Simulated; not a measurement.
# CuO (Cc): a series of runs

Aim: see how the results for CuO move with the level of theory and the settings. Levels: RPBE, PBE. Tasks: single point, equation of state, band structure.

Everything below comes from runs of the program. Logs are shortened: lines on timing, memory, paths and dates and some standing lists are left out, and cuts for length are marked.

## 1. The crystal as given

The structure is monoclinic, space group Cc (No. 9). Conventional cell: a = 4.689 Å, b = 3.427 Å, c = 5.132 Å, α = 90.00°, β = 99.65°, γ = 90.00°. Cu (site symmetry 1) is surrounded by 4 O at 1.91 to 2.02 Å. Around O (site symmetry 1) lie 4 Cu at 1.91 to 2.02 Å.

## 2. Single point, RPBE, 9.55 Å³/atom (volume scaled by 0.94)

input.yaml reads:

```yaml
crystal:
  lattice:
    - [2.2967863347, -1.6784226623, 0.0]
    - [2.2967863347, 1.6784226623, 0.0]
    - [-0.8429827377, 0.0, 4.9561566325]
  atoms:
    - { symbol: Cu, position: [0.0032, 0.4968, 0.0] }
    - { symbol: Cu, position: [0.4968, 0.0032, 0.5] }
    - { symbol: O, position: [0.5714, 0.4056, 0.2537] }
    - { symbol: O, position: [0.4056, 0.5714, 0.7537] }
hamiltonian:
  xc: rpbe
  pseudopotentials: { kind: paw }
kpoints:
  mp_grid: { grid: [10, 10, 5] }
scf:
  occupations: { method: fermi_dirac, width: 0.05 }
output:
  forces: true
  stress: true
  eigenvalues: true
```

Potentials or basis: built-in PAW.

On the command line:

```
$ dft run input.yaml --threads 2 --pin off --max-ram 5632MiB --backend cpu --events-out ev --progress --plain --runs-dir out
```

Log:

```text
Warning: RAYON_NUM_THREADS=2 ignored (pool sized by the plan → 2); use --threads N
Engine: dft, aarch64-unknown-linux-gnu
Pseudopotentials: kind: paw
Pseudopotential: Cu, paw, valence charge 19, recommended cutoff 420 eV (normal), Cu.paw
Pseudopotential: O, paw, valence charge 6, recommended cutoff 420 eV (normal), O.paw
Functional definition: RPBE
  parameter kappa = 0.804
  parameter beta = 0.06672455060314922
  exchange = rpbe_x(kappa = kappa, mu = beta*pi^2/3)
  correlation = pbe_c(beta = beta)
Crystal: 4 atoms, lattice volume = 38.212 Å³
Basis set: ecut = 420 eV, 759 PW (Γ), exchange–correlation on 40×40×72 points (8 copies of the dense FFT grid, shifted against one another)
Bands: 30, of which v1, the nominal top of the filled ones, is band 25 counted from 1 (24 counted from 0)
Symmetry: 2 space group operations
Space group: Cc (ITA 9), of the structure as read, at distance tolerance 3.4e-5 Å
k-points: 141 of 500 (time reversal used)
Non-local potential: Cu, projectors of the file, l = 0: 3, l = 1: 2, l = 2: 3, l = 3: 1
Non-local potential: O, projectors of the file, l = 0: 2, l = 1: 2, l = 2: 1
PAW form: soft (Blöchl's): semilocal exchange-correlation on the pseudo side does not see the compensation charge
PAW frozen core: Cu, regenerated for the run's functional, and the local potential with it (the file was generated under x = pbe(κ = 0.804, μ = 0.2195149727645171), c = pbe(β = 0.06672455060314922))
PAW frozen core: O, regenerated for the run's functional, and the local potential with it (the file was generated under x = pbe(κ = 0.804, μ = 0.2195149727645171), c = pbe(β = 0.06672455060314922))
PAW one-centre angular grid: Cu, 590 points (default); XC on 64 Gauss nodes
PAW one-centre angular grid: O, 110 points (default); XC on 64 Gauss nodes
Initial density: superposition of atomic densities (neutral atoms: chi_scale 0, normalization atom), corrected by the library's trained network
Initial wavefunctions: pseudopotential atomic-orbital guess
Functional: x = rpbe, c = pbe(β = 0.06672455060314922)
SCF iter   1: F=—  HF=-14395.850955 eV  |F-HF|=—  |Δ(HF+E_count)|=         —  Δρ=9.30e-3  dr2=1.48e-2  ethr=1.77e-3  ⟨swp⟩=5.8  Hψ=14685  notcnv=0
preconditioner: auto → Kerker (q_TF=auto, 2.853 Å⁻¹)  [metal: Δε(μ)=0.031 eV  Ē_g=11.821 eV  σ=0.050 eV  W_gap=0.15  n_scr=20 (ndim 8)  ℏωp=35.0 eV  f_vac=0.000  D(μ)=2.23/eV (n_scr^D=22)]
SCF iter   2: F=—  HF=-14395.847905 eV  |F-HF|=—  |Δ(HF+E_count)|=   3.05e-3  Δρ=3.08e-3  dr2=2.05e-3  ethr=2.97e-5  ⟨swp⟩=2.1  Hψ=8095  notcnv=0
SCF iter   3: F=—  HF=-14395.847562 eV  |F-HF|=—  |Δ(HF+E_count)|=   3.43e-4  Δρ=1.74e-3  dr2=8.26e-4  ethr=4.09e-6  ⟨swp⟩=1.3  Hψ=5069  notcnv=0
SCF iter   4: F=—  HF=-14395.847398 eV  |F-HF|=—  |Δ(HF+E_count)|=   1.65e-4  Δρ=4.08e-4  dr2=6.87e-5  ethr=1.65e-6  ⟨swp⟩=2.1  Hψ=6625  notcnv=0
SCF iter   5: F=—  HF=-14395.847410 eV  |F-HF|=—  |Δ(HF+E_count)|=   1.24e-5  Δρ=1.45e-4  dr2=6.89e-6  ethr=1.37e-7  ⟨swp⟩=2.6  Hψ=6900  notcnv=0
SCF iter   6: F=—  HF=-14395.847412 eV  |F-HF|=—  |Δ(HF+E_count)|=   2.45e-6  Δρ=2.73e-5  dr2=2.22e-7  ethr=1.38e-8  ⟨swp⟩=2.0  Hψ=6345  notcnv=0
SCF iter   7: F=—  HF=-14395.847413 eV  |F-HF|=—  |Δ(HF+E_count)|=   2.99e-7  Δρ=1.69e-5  dr2=1.03e-7  ethr=2.00e-10  ⟨swp⟩=4.8  Hψ=16886  notcnv=0
SCF iter   8: F=-14395.847413 eV  HF=-14395.847413 eV  |F-HF|=8.18e-9  |Δ(HF+E_count)|=   3.57e-8  Δρ=4.58e-6  dr2=8.00e-9  ethr=2.00e-10  ⟨swp⟩=4.8  Hψ=15211  notcnv=0
SCF 1 converged in 8 iterations: F = -14395.847413 eV  dr2 = 8.00e-9
SCF converged after 8 iterations
Free energy (F): -14395.847413 eV
Harris-Foulkes:  -14395.847413 eV  (|F-HF|=8.18e-9)
Internal energy: -14395.829139 eV  (E = F + TS)
E sigma→0 (E₀):  -14395.838276 eV
Entropy (-TS):   -0.018273 eV (-4.568 meV/atom)
Fermi energy:    13.652709 eV
--- Per-component energies (eV) ---
  E_band       = -799.965120
  E_kinetic    = 947.771203
  E_local      = -9448.718905  (includes V_loc(G=0)·N_el)
  E_nonlocal   = 877.354498
  E_hartree    = 4104.885942
  E_xc         = -326.275224
  E_vxc        = -418.159884  (∫ρ·V_xc dr)
  E_paw        = -3653.081448  (= ΣΔE_a)
  E_vpaw       = -967.981477  (= ΣTr[D̂ρ^β])
  E_aug_tail   = 0.005358  (compensation charges beyond the density's cutoff)
  E_ewald      = -6897.644238
  E_core_change = -0.126325  (= ΣΔE_core)
  E_smearing   = -0.018273  (= −TS)
  E_closure    = -0.000000  (closes the sum)
  Σ components = -14395.847413   (vs F -14395.847413, Δ=0.00e0)
--- Forces (eV/Å), atoms counted from 1 ---
  atom   1  Cu    -0.80255783     0.47973106     0.32378641
  atom   2  Cu    -0.80255783    -0.47973106     0.32378641
  atom   3  O      0.80255242     0.02887942    -0.32378338
  atom   4  O      0.80255242    -0.02887942    -0.32378338
  max |Σ_I F_I| component: 1.08e-5 eV/Å
--- Stress (GPa, compression-positive) ---
       25.687176      -0.000000      -4.162665
       -0.000000      22.144113       0.000000
       -4.162651       0.000000      27.264901
  P = ⅓ Tr σ = 25.0321 GPa (250.321 kbar)
--- Band table (eV; the first three rows and the last of 141) ---
  k-point 0: bands = ["-99.2912", "-99.2903", "-56.7501", "-56.7496", "-56.7229", "-56.7106", "-56.3038", "-56.3032", "-7.0121", "-5.5314", "4.8505", "7.6062", "7.9824", "9.9388", "10.0222", "10.0742", "10.3046", "10.6173", "10.6898", "10.8863", "11.1155", "11.2400", "11.3301", "11.8644", "13.8611", "14.6232", "15.5811", "19.7749", "22.1992", "27.3051"]
  k-point 1: bands = ["-99.2911", "-99.2903", "-56.7500", "-56.7496", "-56.7218", "-56.7118", "-56.3038", "-56.3032", "-6.8940", "-5.7039", "5.2555", "7.6981", "8.0079", "9.2652", "9.6625", "9.7615", "10.4017", "10.5638", "10.8943", "10.9589", "11.1790", "11.3756", "11.6378", "11.7542", "13.8177", "14.4630", "16.1156", "19.2831", "22.9833", "27.3298"]
  k-point 2: bands = ["-99.2909", "-99.2906", "-56.7499", "-56.7497", "-56.7187", "-56.7149", "-56.3036", "-56.3034", "-6.5665", "-6.1165", "6.3343", "7.6999", "7.9355", "8.2182", "9.2309", "9.2683", "10.5774", "10.6653", "11.0041", "11.0490", "11.1435", "11.3638", "11.8892", "12.0218", "13.7853", "14.0759", "17.2240", "18.3403", "24.6661", "26.5838"]
  k-point 140: bands = ["-99.2889", "-99.2887", "-56.7681", "-56.7665", "-56.7163", "-56.7140", "-56.3148", "-56.3136", "-5.4579", "-5.3460", "6.2400", "6.7737", "7.4657", "7.5647", "8.0131", "8.4119", "10.5336", "10.8556", "11.1978", "11.2203", "11.7442", "11.7675", "12.1958", "12.3055", "12.9485", "13.6319", "18.2510", "19.4869", "22.6657", "23.4404"]
```

Wall time 8.1 s (2 threads of Arm Neoverse V1, shared host); peak memory 0.37 GiB.

Results:

| Item | Value |
| --- | --- |
| Free energy | -14395.8474 eV |
| Pressure | 25.0 GPa |
| Largest force | 0.989 eV/Å |
| Band gap on the k mesh | none (metal or under the smearing width) |

Caveat: the pressure holds a Pulay correction of +0.7 GPa for the finite cutoff; the run has no spin polarisation; semilocal functionals often make such compounds metallic where correlation or magnetic order opens a gap, which also shifts bond lengths; the PAW data sets come from PBE, with cores solved anew for the run's functional, which leaves a small shift of forces and pressure.

## 3. Single point, RPBE, 9.76 Å³/atom (volume scaled by 0.96)

Changes to input.yaml since step 2:

```diff
@@ -2,5 +2,5 @@
   lattice:
-    - [2.2967863347, -1.6784226623, 0.0]
-    - [2.2967863347, 1.6784226623, 0.0]
-    - [-0.8429827377, 0.0, 4.9561566325]
+    - [2.3129614193, -1.6902429297, 0.0]
+    - [2.3129614193, 1.6902429297, 0.0]
+    - [-0.8489194314, 0.0, 4.991060294]
   atoms:
@@ -21 +21,5 @@
   eigenvalues: true
+  write_density: true
+  write_potential: true
+  elf: true
+  volumetric_format: npy
```

Potentials or basis: built-in PAW.

On the command line:

```
$ dft run input.yaml --threads 2 --pin off --max-ram 5632MiB --backend cpu --events-out ev --progress --plain --runs-dir out
```

It took 12 s on 2 threads of Arm Neoverse V1, shared host; peak memory 0.39 GiB.

Results (log left out):

* Free energy: -14395.9614 eV
* Pressure: 19.9 GPa
* Largest force: 0.917 eV/Å
* Band gap on the k mesh: none (metal or under the smearing width)

Caveat: the pressure holds a Pulay correction of +0.7 GPa for the finite cutoff; the run has no spin polarisation; semilocal functionals often make such compounds metallic where correlation or magnetic order opens a gap, which also shifts bond lengths; the PAW data sets come from PBE, with cores solved anew for the run's functional, which leaves a small shift of forces and pressure.

## 4. Single point, RPBE, 9.96 Å³/atom (volume scaled by 0.98)

Changes to input.yaml since step 3:

```diff
@@ -2,5 +2,5 @@
   lattice:
-    - [2.3129614193, -1.6902429297, 0.0]
-    - [2.3129614193, 1.6902429297, 0.0]
-    - [-0.8489194314, 0.0, 4.991060294]
+    - [2.3289133814, -1.7019001459, 0.0]
+    - [2.3289133814, 1.7019001459, 0.0]
+    - [-0.8547742332, 0.0, 5.0254824872]
   atoms:
@@ -21,5 +21 @@
   eigenvalues: true
-  write_density: true
-  write_potential: true
-  elf: true
-  volumetric_format: npy
```

On the command line:

```
$ dft run input.yaml --threads 2 --pin off --max-ram 5632MiB --backend cpu --events-out ev --progress --plain --runs-dir out
```

Wall time 8.2 s (2 threads of Arm Neoverse V1, shared host); peak memory 0.38 GiB.

The run converged. Its results:

* Free energy: -14396.0507 eV
* Pressure: 15.4 GPa
* Largest force: 0.849 eV/Å
* Band gap on the k mesh: none (metal or under the smearing width)

Caveat: the pressure holds a Pulay correction of +0.7 GPa for the finite cutoff; the run has no spin polarisation; semilocal functionals often make such compounds metallic where correlation or magnetic order opens a gap, which also shifts bond lengths; the PAW data sets come from PBE, with cores solved anew for the run's functional, which leaves a small shift of forces and pressure.

## 5. Single point, RPBE, 10.16 Å³/atom

Changes to input.yaml since step 4:

```diff
@@ -2,5 +2,5 @@
   lattice:
-    - [2.3289133814, -1.7019001459, 0.0]
-    - [2.3289133814, 1.7019001459, 0.0]
-    - [-0.8547742332, 0.0, 5.0254824872]
+    - [2.34464976, -1.71339982, 0.0]
+    - [2.34464976, 1.71339982, 0.0]
+    - [-0.86054991, 0.0, 5.05943948]
   atoms:
```

On the command line:

```
$ dft run input.yaml --threads 2 --pin off --max-ram 5632MiB --backend cpu --events-out ev --progress --plain --runs-dir out
```

Wall time 8.6 s (2 threads of Arm Neoverse V1, shared host); peak memory 0.38 GiB.

Results (log left out):

```
Free energy            : -14396.1181 eV
Pressure               : 11.3 GPa
Largest force          : 0.786 eV/Å
Band gap on the k mesh : none (metal or under the smearing width)
```

Caveat: the pressure holds a Pulay correction of +0.6 GPa for the finite cutoff; the run has no spin polarisation; semilocal functionals often make such compounds metallic where correlation or magnetic order opens a gap, which also shifts bond lengths; the PAW data sets come from PBE, with cores solved anew for the run's functional, which leaves a small shift of forces and pressure.

## 6. Single point, RPBE, 10.37 Å³/atom (volume scaled by 1.02)

Changes to input.yaml since step 5:

```diff
@@ -2,5 +2,5 @@
   lattice:
-    - [2.34464976, -1.71339982, 0.0]
-    - [2.34464976, 1.71339982, 0.0]
-    - [-0.86054991, 0.0, 5.05943948]
+    - [2.3601776944, -1.7247471694, 0.0]
+    - [2.3601776944, 1.7247471694, 0.0]
+    - [-0.8662490821, 0.0, 5.0929466782]
   atoms:
```

Potentials or basis: built-in PAW.

On the command line:

```
$ dft run input.yaml --threads 2 --pin off --max-ram 5632MiB --backend cpu --events-out ev --progress --plain --runs-dir out
```

It took 8.5 s on 2 threads of Arm Neoverse V1, shared host; peak memory 0.38 GiB.

Results (log left out):

* Free energy: -14396.1658 eV
* Pressure: 7.6 GPa
* Largest force: 0.727 eV/Å
* Band gap on the k mesh: none (metal or under the smearing width)

Caveat: the pressure holds a Pulay correction of +0.6 GPa for the finite cutoff; the run has no spin polarisation; semilocal functionals often make such compounds metallic where correlation or magnetic order opens a gap, which also shifts bond lengths; the PAW data sets come from PBE, with cores solved anew for the run's functional, which leaves a small shift of forces and pressure.

## 7. Single point, RPBE, 10.57 Å³/atom (volume scaled by 1.04)

Changes to input.yaml since step 6:

```diff
@@ -2,5 +2,5 @@
   lattice:
-    - [2.3601776944, -1.7247471694, 0.0]
-    - [2.3601776944, 1.7247471694, 0.0]
-    - [-0.8662490821, 0.0, 5.0929466782]
+    - [2.375503953, -1.7359471401, 0.0]
+    - [2.375503953, 1.7359471401, 0.0]
+    - [-0.8718742338, 0.0, 5.1260186872]
   atoms:
```

On the command line:

```
$ dft run input.yaml --threads 2 --pin off --max-ram 5632MiB --backend cpu --events-out ev --progress --plain --runs-dir out
```

Wall time 8.6 s (2 threads of Arm Neoverse V1, shared host); peak memory 0.39 GiB.

It converged, with:

- Free energy: -14396.1957 eV
- Pressure: 4.3 GPa
- Largest force: 0.695 eV/Å
- Band gap on the k mesh: none (metal or under the smearing width)

Caveat: the pressure holds a Pulay correction of +0.6 GPa for the finite cutoff; the run has no spin polarisation; semilocal functionals often make such compounds metallic where correlation or magnetic order opens a gap, which also shifts bond lengths; the PAW data sets come from PBE, with cores solved anew for the run's functional, which leaves a small shift of forces and pressure.

## 8. Single point, RPBE, 10.77 Å³/atom (volume scaled by 1.06)

Changes to input.yaml since step 7:

```diff
@@ -2,5 +2,5 @@
   lattice:
-    - [2.375503953, -1.7359471401, 0.0]
-    - [2.375503953, 1.7359471401, 0.0]
-    - [-0.8718742338, 0.0, 5.1260186872]
+    - [2.3906349594, -1.7470044264, 0.0]
+    - [2.3906349594, 1.7470044264, 0.0]
+    - [-0.8774277226, 0.0, 5.1586693681]
   atoms:
```

On the command line:

```
$ dft run input.yaml --threads 2 --pin off --max-ram 5632MiB --backend cpu --events-out ev --progress --plain --runs-dir out
```

Wall time 8.7 s (2 threads of Arm Neoverse V1, shared host); peak memory 0.39 GiB.

Results (log left out):

```yaml
Free_energy: -14396.2098 eV
Pressure: 1.3 GPa
Largest_force: 0.685 eV/Å
Band_gap_on_the_k_mesh: none (metal or under the smearing width)
```

Caveat: the pressure holds a Pulay correction of +0.6 GPa for the finite cutoff; the run has no spin polarisation; semilocal functionals often make such compounds metallic where correlation or magnetic order opens a gap, which also shifts bond lengths; the PAW data sets come from PBE, with cores solved anew for the run's functional, which leaves a small shift of forces and pressure.

## 9. Equation of state, RPBE

Potentials or basis: built-in PAW.

This step only gathers the single runs of the series.

What came out:

| Item | Value |
| --- | --- |
| Equilibrium volume | 10.87 Å³/atom (rough: see the caveat) |
| Bulk modulus at fixed shape and positions | 142 GPa (rough) |

Energy against volume, from the lowest point:
```csv
volume (Å³/atom),energy (meV/atom)
9.553,90.61
9.756,62.12
9.959,39.79
10.163,22.93
10.366,11.02
10.569,3.53
10.772,0.00
```

Caveat: the potentials were made for another functional, which shifts forces and pressure; the minimum lies near or beyond the end of the volumes run; the cell was scaled at fixed shape and fractional positions, which overstates the stiffness of a crystal with free parameters, most of all of layers and chains; the run has no spin polarisation.

## 10. Band structure, PBE

input.yaml reads:

```yaml
crystal:
  lattice:
    - [2.34464976, -1.71339982, 0.0]
    - [2.34464976, 1.71339982, 0.0]
    - [-0.86054991, 0.0, 5.05943948]
  atoms:
    - { symbol: Cu, position: [0.0032, 0.4968, 0.0] }
    - { symbol: Cu, position: [0.4968, 0.0032, 0.5] }
    - { symbol: O, position: [0.5714, 0.4056, 0.2537] }
    - { symbol: O, position: [0.4056, 0.5714, 0.7537] }
hamiltonian:
  xc: pbe
  pseudopotentials: { kind: paw, source: jth }
kpoints:
  mp_grid: { grid: [10, 10, 5] }
  band_path:
    path:
      - [[0.0, 0.0, 0.0], [-0.5, -0.5, 0.0], [-0.5249461988, -0.5249461988, 0.3256423996], [-0.5, -0.5, 0.5], [-0.6336779992, -0.3663220008, 0.5]]
      - [[-0.3663220008, 0.3663220008, 0.5], [0.0, 0.0, 0.5], [-0.4750538012, -0.4750538012, 0.6743576004]]
      - [[-0.5, -0.5, 0.0], [-0.612631459, -0.387368541, 0.0]]
      - [[-0.387368541, 0.387368541, 0.0], [0.0, 0.0, 0.0], [-0.5, 0.0, 0.0]]
      - [[-0.5, 0.0, 0.5], [0.0, 0.0, 0.0]]
    npoints: 14
scf:
  occupations: { method: fermi_dirac, width: 0.05 }
  n_extra_bands: 10
output:
  forces: true
  stress: true
  eigenvalues: true
  fatbands: false
  write_density: true
  write_potential: true
  elf: true
  volumetric_format: npy
```

Potentials or basis: JTH PAW.

On the command line:

```
$ dft run input.yaml --threads 2 --pin off --max-ram 5632MiB --backend cpu --events-out ev --progress --plain --runs-dir out
```

Run time: 70 s. Hardware: 2 threads of Arm Neoverse V1, shared host; peak memory 1.2 GiB.

The run converged. Its results:

```
Free energy            : -14380.8609 eV
Pressure               : 6.0 GPa
Largest force          : 0.773 eV/Å
Band gap on the k mesh : none (metal or under the smearing width)
```

Forces on the atoms (eV/Å):
```
Cu  -0.640  0.355  0.248
Cu  -0.640 -0.355  0.248
O    0.640  0.298 -0.248
O    0.640 -0.298 -0.248
```

Stress tensor (GPa, compression positive):
```
 5.78  0.00 -1.76
 0.00  6.86  0.00
-1.76  0.00  5.29
```

Levels at the corners of the path, in eV from the Fermi level:
```tsv
point	band 22	band 23	band 24	band 25	band 26	band 27	band 28	band 29
Γ	-2.21	-2.12	-1.65	0.21	0.92	1.68	5.99	8.11
Y	-2.11	-1.66	-1.21	-0.65	1.07	3.32	7.00	8.50
F	-1.83	-1.33	-1.32	-0.65	0.19	4.21	6.11	8.66
L	-1.65	-1.30	-1.30	-0.41	-0.41	5.18	5.18	8.96
I	-1.80	-1.48	-1.48	-0.28	-0.28	5.81	5.81	9.04
I1	-1.80	-1.48	-1.48	-0.28	-0.28	5.81	5.81	9.04
Z	-2.23	-1.47	-1.47	0.25	0.25	3.89	3.89	11.64
F1	-1.83	-1.33	-1.32	-0.65	0.19	4.21	6.11	8.66
Y	-2.11	-1.66	-1.21	-0.65	1.07	3.32	7.00	8.50
X1	-1.99	-1.39	-1.33	-1.28	0.89	4.83	7.15	7.64
X	-1.99	-1.39	-1.33	-1.28	0.89	4.83	7.15	7.64
Γ	-2.21	-2.12	-1.65	0.21	0.92	1.68	5.99	8.11
N	-1.59	-1.49	-1.39	-0.03	0.29	4.84	6.26	6.90
M	-2.14	-1.72	-1.59	-0.09	0.74	5.08	6.48	8.05
Γ	-2.21	-2.12	-1.65	0.21	0.92	1.68	5.99	8.11
```

Caveat: the run has no spin polarisation; semilocal functionals often make such compounds metallic where correlation or magnetic order opens a gap, which also shifts bond lengths. With open d or f shells a metallic result of PBE can be an artefact of self-interaction; +U or a hybrid may open a gap.
